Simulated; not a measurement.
Crystal: EuCo2P2.

```
CELL_PARAMETERS angstrom
-1.89076 1.89076 5.43496
1.89076 -1.89076 5.43496
1.89076 1.89076 -5.43496
ATOMIC_POSITIONS crystal
Eu 0.00000 0.00000 0.00000
Co 0.25000 0.75000 0.50000
Co 0.75000 0.25000 0.50000
P 0.35210 0.35210 0.00000
P 0.64790 0.64790 0.00000
```

The cell is a database's computed one.

Base run:

* Program: an electronic-structure code
* Functional: PBE
* Potentials or basis: built-in PAW
* Cutoff: 420 eV (not typed: the program's choice for these potentials)
* k mesh: 10 × 10 × 10
* Occupations: gaussian, width 0.015 eV
* Spin: collinear spin, ferromagnetic start
* Starting moments: [7.0, 2.0, 2.0, 0.0, 0.0] μB

Its results: band gap on the k mesh none (metal or under the smearing width); pressure 1.3 GPa; net moment 7.78 μB per cell; site moments Eu +6.68; Co +0.46; P -0.02 μB; largest force 0.628 eV/Å.

Task: The run is repeated on the same cell with these changes: functional from PBE to revPBE; occupations from gaussian, width 0.015 eV to fermi-dirac, width 0.05 eV. What comes out?

Result: Band gap on the k mesh none (metal or under the smearing width); pressure 3.8 GPa; net moment 7.84 μB per cell; site moments Eu +6.68; Co +0.48; P -0.02 μB; largest force 0.710 eV/Å.

Caveats: spin-orbit coupling is left out, which moves the levels of the heavy elements; without U or exact exchange the f levels are misplaced, which can close gaps and shift moments and volumes; the PAW data sets come from PBE, with cores solved anew for the run's functional, which leaves a small shift of forces and pressure (some runs).

Wall times with 5 atoms in the input: PBE single point, 26 s on 2 threads of AMD EPYC 9R14 (Zen 4); revPBE band structure, 38 s on 2 threads of Intel Xeon Platinum 8488C (Sapphire Rapids). Launch command: `dft run input.yaml --threads 2 --pin off --max-ram 5632MiB --backend cpu --events-out ev --progress --plain --runs-dir out`. Each time covers all that its run computed. The hosts were shared, so the times are rough. The program was a development build.
